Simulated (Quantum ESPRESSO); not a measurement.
## CuPd (Skaergaardite): single point with PBE

The system is CuPd (Skaergaardite).

```
Pd Cu
1.0
     2.98800    0.00000    0.00000
     0.00000    2.98800    0.00000
     0.00000    0.00000    2.98800
Pd Cu
1 1
Direct
  0.50000 0.50000 0.50000
  0.00000 0.00000 0.00000
```

```
Program             : Quantum ESPRESSO 7.5
Task                : single point
Functional          : PBE
Potentials or basis : SSSP 1.3 efficiency PBE
Cutoff              : 816 eV
Density cutoff      : 5987 eV
k mesh              : 9 × 9 × 9
Occupations         : fermi-dirac, width 0.05 eV
Spin                : no spin polarisation
```

The pressure is 4.3 GPa and the band gap on the k mesh is none (metal or under the smearing width).

Levels at points of the mesh, in eV from the Fermi level:
| k point | band 12 | band 13 | band 14 | band 15 | band 16 | band 17 | band 18 | band 19 |
| --- | --- | --- | --- | --- | --- | --- | --- | --- |
| (0.00, 0.00, 0.00) | -1.08 | -0.12 | -0.12 | -0.12 | 9.01 | 9.01 | 9.01 | 15.99 |

It took 26 s on 1 thread of Arm Neoverse V1, with other jobs on the host, peak memory 0.14 GiB.
